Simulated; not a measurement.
A 6-atom cell of Mo2SeS3 (P3m1) from a materials database at its r2SCAN+rVV10 geometry, run in a plane-wave code at 4 levels of theory. No magnetic order and no zero-point or thermal motion.

The PBE+SOC input:
```yaml
crystal:
  lattice:
    - [3.2048248834, 0.0, 0.0]
    - [-1.6024124417, 2.7754597637, 0.0]
    - [0.0, 0.0, 12.5960886311]
  atoms:
    - { symbol: Mo, position: [0.3333333333, 0.6666666667, 0.7472532725] }
    - { symbol: Mo, position: [0.0, 0.0, 0.2573177086] }
    - { symbol: Se, position: [0.3333333333, 0.6666666667, 0.1220575194] }
    - { symbol: S, position: [0.0, 0.0, 0.8699169086] }
    - { symbol: S, position: [0.0, 0.0, 0.6244685158] }
    - { symbol: S, position: [0.3333333333, 0.6666666667, 0.3789860652] }
kpoints:
  mp_grid: { grid: [12, 12, 2] }
  band_path:
    path:
      - [0.0, 0.0, 0.0]
      - [0.5, 0.0, 0.0]
      - [0.3333333333, 0.3333333333, 0.0]
      - [0.0, 0.0, 0.5]
      - [0.5, 0.0, 0.5]
      - [0.3333333333, 0.3333333333, 0.5]
    npoints: 1
hamiltonian:
  xc: pbe
scf:
  occupations: { method: fermi_dirac, width: 0.02 }
  n_extra_bands: 10
magnetization:
  noncollinear: true
  spin_orbit: true
output:
  forces: true
  stress: true
  eigenvalues: true
```

Main results, then, where recorded, the levels near the gap in eV from the Fermi energy (columns number the bands from 0), one row a point of the path (Γ, M, K, A, L, H):
```
Crystal: 6 atoms, lattice volume = 112.040 Å³
Symmetry: 6 space group operations + 6 with time reversal
Magnetic group: BNS 156.50 (UNI 1280)
```
```
Basis set: ecut = 420 eV, 2239 PW (Γ)
k-points: 38 of 288 (time reversal used)
SCF 1 converged in 11 iterations: F = -18094.742803 eV  dr2 = 7.34e-8
Free energy (F): -18094.742803 eV
Fermi energy:    11.510182 eV
--- Forces (eV/Å), atoms counted from 1 ---
  atom   1  Mo      0.00000      0.00000      0.00480
  atom   2  Mo      0.00000      0.00000      0.10701
  atom   3  Se      0.00000      0.00000    -0.21654
  atom   4  S       0.00000      0.00000      0.10806
  atom   5  S       0.00000      0.00000    -0.10627
  atom   6  S       0.00000      0.00000      0.10300
--- Stress (GPa, compression-positive) ---
        1.990348       0.000000       0.000000
        0.000000       1.990348       0.000000
        0.000000       0.000000       3.431942
  P = ⅓ Tr σ = 2.4709 GPa (24.709 kbar)
```
```tsv
band_56	band_57	band_58	band_59	band_60	band_61	band_62	band_63	band_64	band_65	band_66	band_67
-1.696	-1.696	-1.331	-1.331	-0.357	-0.357	1.494	1.494	1.573	1.573	1.816	1.816
-1.811	-1.811	-1.562	-1.562	-1.460	-1.460	0.984	0.984	1.369	1.369	1.479	1.479
-2.941	-2.915	-1.296	-1.159	-0.907	-0.754	0.383	0.385	0.852	0.863	1.488	1.499
-1.922	-1.922	-0.765	-0.765	-0.490	-0.490	1.493	1.493	1.572	1.572	1.819	1.819
-1.792	-1.792	-1.572	-1.572	-1.467	-1.467	0.983	0.983	1.368	1.368	1.527	1.527
-3.056	-3.034	-1.293	-1.144	-0.938	-0.773	0.383	0.386	0.853	0.866	1.889	1.903
```

PBE+SOC gives an indirect gap of 0.74 eV, from Γ to K; the least direct gap is 1.14 eV at K.

Question: Another run on the same cell gave
```
Basis set: ecut = 500 eV, 2835 PW (Γ)
k-points: 38 of 288 (time reversal used)
SCF 1 converged in 10 iterations: F = -18136.224449 eV  dr2 = 1.70e-8
Free energy (F): -18136.224449 eV
Fermi energy:    11.029634 eV
--- Forces (eV/Å), atoms counted from 1 ---
  atom   1  Mo      0.00000      0.00000    -0.00089
  atom   2  Mo      0.00000      0.00000      0.00870
  atom   3  Se      0.00000      0.00000      0.04390
  atom   4  S       0.00000      0.00000    -0.05435
  atom   5  S       0.00000      0.00000      0.05491
  atom   6  S       0.00000      0.00000    -0.05229
--- Stress (GPa, compression-positive) ---
        1.221946       0.000000       0.000000
        0.000000       1.221946       0.000000
        0.000000       0.000000       1.078966
  P = ⅓ Tr σ = 1.1743 GPa (11.743 kbar)
```
```tsv
band_28	band_29	band_30	band_31	band_32	band_33
-1.452	-1.014	0.000	2.037	2.037	2.300
-1.501	-1.282	-1.204	1.452	1.840	1.937
-2.735	-0.902	-0.508	0.808	1.292	1.993
-1.741	-0.431	-0.147	2.036	2.036	2.304
-1.482	-1.293	-1.209	1.451	1.837	1.988
-2.857	-0.896	-0.529	0.809	1.294	2.417
```
Which level of theory gave it?

Answer: It is r2SCAN, on 12×12×2; the blocks that differ from the first input, but for the band path:
```yaml
hamiltonian:
  xc: r2scan
scf:
  occupations: { method: fixed }
  n_extra_bands: 5
```
(magnetization left out)
r2SCAN gives an indirect gap of 0.81 eV, from Γ to K; the least direct gap is 1.32 eV at K. The mean pressure at these positions is +1.17 GPa, compression counted positive.

Question: Another run on the same cell gave
```
Basis set: ecut = 420 eV, 2239 PW (Γ)
k-points: 14 of 72 (time reversal used)
SCF 1 stopped early in 7 iterations: F = -18092.223380 eV  dr2 = 1.24e-5
SCF 2 stopped early in 8 iterations: F = -18099.221354 eV  dr2 = 8.89e-6
hybrid outer 1: dexx = +2.456e-2 eV, tail = 9.04e-5 eV
SCF 3 converged in 9 iterations: F = -18099.221546 eV  dr2 = 1.63e-9
hybrid outer 2: dexx = +1.236e-5 eV, tail = 4.17e-8 eV, Δε = 4.59e-3 eV, ΔF = 1.18e-2 eV/Å
SCF 4 converged in 5 iterations: F = -18099.221546 eV  dr2 = 2.75e-10
hybrid outer 3: dexx = +4.104e-9 eV, tail = 5.84e-10 eV, Δε = 1.11e-4 eV, ΔF = 2.82e-4 eV/Å
Free energy (F): -18099.221546 eV
Fermi energy:    10.771149 eV
--- Forces (eV/Å), atoms counted from 1 ---
  atom   1  Mo      0.00000      0.00000    -0.00047
  atom   2  Mo      0.00000      0.00000    -0.01289
  atom   3  Se      0.00000      0.00000      0.38918
  atom   4  S       0.00000      0.00000    -0.39115
  atom   5  S       0.00000      0.00000      0.39948
  atom   6  S       0.00000      0.00000    -0.38418
--- Stress (GPa, compression-positive) ---
       -2.627517       0.000000       0.000000
        0.000000      -2.627517       0.000000
        0.000000       0.000000      -1.402538
  P = ⅓ Tr σ = -2.2192 GPa (-22.192 kbar)
```
```tsv
band_28	band_29	band_30	band_31	band_32	band_33
-1.557	-1.087	0.000	2.604	2.604	2.869
-1.635	-1.307	-1.304	1.969	2.377	2.487
-2.920	-0.874	-0.455	1.175	1.718	2.550
-1.767	-0.453	-0.164	2.602	2.602	2.874
-1.613	-1.318	-1.310	1.969	2.374	2.544
-3.049	-0.866	-0.477	1.175	1.719	2.988
```
Which level of theory gave it?

Answer: It is HSE06, judged by the exchange loop and the size of the gap (a near hybrid could fit too), on 6×6×2; the blocks that differ from the first input, but for the band path:
```yaml
kpoints:
  mp_grid: { grid: [6, 6, 2] }
hamiltonian:
  xc: hse06
scf:
  occupations: { method: fixed }
  n_extra_bands: 5
```
(magnetization left out)
HSE06 gives an indirect gap of 1.17 eV, from Γ to K; the least direct gap is 1.63 eV at K. With the atoms held, the mean pressure is -2.2 GPa (compression positive). (The program warns that its thresholds are loose for a hybrid's stress.)

Question: In the first input these blocks are replaced (the band path and keys that only write files left aside):
```yaml
crystal:
  # lattice and atoms as above
  host: atoms
kpoints:
  mp_grid: { grid: [6, 6, 2] }
hamiltonian:
  xc:
    exchange: pbe
    correlation: pbe
    exx: { coeff: inverse_dielectric }
scf:
  occupations: { method: fixed }
  n_extra_bands: 5
```
(magnetization left out)
What comes out?

Answer:
```
ε∞ on k-mesh 6×6×4 of a primitive cell: xx 15.6660, yy 15.6660, zz 6.4313; 3/Tr ε∞, of that cell with its empty space = 0.07944234199262355
Basis set: ecut = 420 eV, 2239 PW (Γ)
k-points: 14 of 72 (time reversal used)
SCF 1 stopped early in 7 iterations: F = -18092.224666 eV  dr2 = 1.19e-5
SCF 2 stopped early in 9 iterations: F = -18094.316254 eV  dr2 = 2.22e-7
hybrid outer 1: dexx = +1.239e-3 eV, tail = 1.12e-6 eV
SCF 3 converged in 5 iterations: F = -18094.316260 eV  dr2 = 1.11e-9
hybrid outer 2: dexx = +1.904e-8 eV, tail = 2.29e-9 eV, Δε = 3.92e-4 eV, ΔF = 1.15e-3 eV/Å
SCF 4 converged in 3 iterations: F = -18094.316260 eV  dr2 = 1.30e-10
hybrid outer 3: dexx = +5.950e-11 eV, tail = 2.65e-10 eV, Δε = 1.58e-5 eV, ΔF = 2.85e-5 eV/Å
Free energy (F): -18094.316260 eV
Fermi energy:    10.928795 eV
--- Forces (eV/Å), atoms counted from 1 ---
  atom   1  Mo      0.00000      0.00000      0.00338
  atom   2  Mo      0.00000      0.00000      0.06458
  atom   3  Se      0.00000      0.00000    -0.02182
  atom   4  S       0.00000      0.00000    -0.04701
  atom   5  S       0.00000      0.00000      0.05094
  atom   6  S       0.00000      0.00000    -0.05007
--- Stress (GPa, compression-positive) ---
        0.447360       0.000000       0.000000
        0.000000       0.447360       0.000000
        0.000000       0.000000       1.881286
  P = ⅓ Tr σ = 0.9253 GPa (9.253 kbar)
```
```tsv
band_28	band_29	band_30	band_31	band_32	band_33
-1.429	-1.023	0.000	2.327	2.327	2.604
-1.524	-1.212	-1.210	1.750	2.149	2.254
-2.697	-0.881	-0.476	1.082	1.583	2.278
-1.683	-0.429	-0.144	2.325	2.325	2.607
-1.504	-1.221	-1.217	1.750	2.146	2.308
-2.818	-0.872	-0.499	1.083	1.585	2.702
```
DDH-PBE0 gives an indirect gap of 1.08 eV, from Γ to K; the least direct gap is 1.56 eV at K. With the atoms held, the mean pressure is +0.9 GPa (compression positive). The stress of a hybrid is loosely converged here.

Small level splittings and stresses of the hybrids carry the error of their coarser meshes.

Totals of different functionals, or with and without spin-orbit coupling, can't be compared.

Only the levels marked +SOC include spin-orbit coupling.

Timing: 8 timed runs behind this (inputs of 6 atoms) needed 9.2 s to 2.6 min of wall time each (median 60 s), on 4 threads of Arm Neoverse V1. For example: PBE band structure, 9.2 s; r2SCAN single point, 12 s; HSE06 single point, 83 s; r2SCAN+rVV10 relaxation, 1.7 min. Launch command: `dft run input.yaml --threads 4 --pin off --max-ram 5529MiB --backend cpu --events-out ev --progress --plain --runs-dir out`. The times give a sense of scale, and aren't a controlled comparison. The machines were shared with other jobs. The program was a development build.
